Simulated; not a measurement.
# GaN: the effect of functional

The system is GaN.

```
Ga N
1.0
     3.24237    0.00000    0.00000
    -1.62118    2.80797    0.00000
     0.00000    0.00000    5.26732
Ga N
2 2
Direct
  0.66667 0.33333 0.50000
  0.33333 0.66667 0.00000
  0.66667 0.33333 0.87500
  0.33333 0.66667 0.37500
```

The cell isn't the ideal one: volume scaled by 1.06.

Alike in all runs:

* Program: an electronic-structure code
* Task: single point
* Potentials or basis: all-electron LAPW, scalar-relativistic
* Cutoff: 379 eV (chosen from the basis error)
* Basis error allowed: 0.002 eV/atom
* k mesh: 10 × 10 × 5
* Occupations: fermi-dirac, width 0.05 eV
* Spin: no spin polarisation

| functional | gap on the mesh (eV) | pressure (GPa) | largest force (eV/Å) |
| --- | --- | --- | --- |
| LDA | 1.58 | -13.6 | 0.11 |
| PBEsol | ? | ? | ? |
| r2SCAN | 1.99 | -9.2 | 0.12 |

Q: What does the run with functional PBEsol give?

A: gap on the mesh 1.54 eV; pressure -8.9 GPa; largest force 0.12 eV/Å.

Wall time of the runs with 4 atoms in the input: LDA single point, 22 s; PBEsol single point, 24 s; r2SCAN single point, 25 s. They ran on 2 threads of Arm Neoverse V2. The times give a sense of scale, and aren't a controlled comparison. The hosts were shared with other jobs. The program was a development build.
